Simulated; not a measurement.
## MoS2: the effect of Hubbard term

The system is MoS2, a slab with vacuum.

```xyz
6
Lattice="3.1845 0.0000 0.0000 -1.5923 2.7579 0.0000 0.0000 0.0000 21.6705" Properties=species:S:1:pos:R:3 pbc="T T T"
Mo    0.0000    1.8386   18.4451
Mo    1.5923    0.9193    3.2254
S     1.5923    0.9193   16.8949
S     0.0000    1.8386    1.6741
S     1.5923    0.9193   19.9965
S     0.0000    1.8386    4.7756
```

Alike in all runs:

| Item | Value |
| --- | --- |
| Program | unnamed code |
| Task | relaxation of cell and atoms |
| Functional | PBEsol |
| Potentials or basis | built-in PAW |
| Cutoff | 420 eV (not typed: the program's choice for these potentials) |
| k mesh | 10 × 10 × 2 |
| Occupations | fermi-dirac, width 0.05 eV |
| Spin | no spin polarisation |
| Hubbard projectors | ortho-atomic (the default) |
| Double counting | fll (the default) |

Each run relaxes the cell or the atoms first.

```csv
Hubbard term,relaxed volume (Å³/atom),gap on the mesh (eV)
none,30.71,1.44
Mo d U = 1 eV,30.69,1.45
Mo d U = 2 eV,30.69,1.46
Mo d U = 3 eV,30.69,1.48
Mo d U = 4 eV,30.69,1.45
Mo d U = 5 eV,30.71,1.40
Mo d U = 6 eV,?,?
Mo d U = 8 eV,31.75,0.78
```

Task: What does the run with Hubbard term Mo d U = 6 eV give?

Result: Relaxed volume 30.82 Å³/atom; gap on the mesh 1.32 eV.

Worked out: A parabola through the other rows of the relaxed volume, of slope 0.252 Å³/atom per eV there, gives 31.07 Å³/atom, against the run's 30.82. A parabola through the other rows of the gap on the mesh, of slope -0.161 eV per eV there, gives 1.21 eV, against the run's 1.32.

Caveats: the plane-wave basis is chosen anew once the cell has moved, so the energies of steps on either side of that aren't comparable; the PAW data sets come from PBE, with cores solved anew for the run's functional, which leaves a small shift of forces and pressure; without dispersion, layers of such crystals drift apart on relaxing, which shifts levels and gaps; volumes and pressures include the vacuum.

A k mesh can miss the band edges.

Wall times with 6 atoms in the input: PBEsol cell relaxation, 34 s; PBEsol+U cell relaxation (7 runs), 31 to 37 s each. They ran on 2 threads of Arm Neoverse V2. Launch command: `dft run input.yaml --threads 2 --pin off --max-ram 5632MiB --backend cpu --events-out ev --progress --plain --runs-dir out`. Each time covers all that its run computed. The hosts were shared, and the program was a development build.
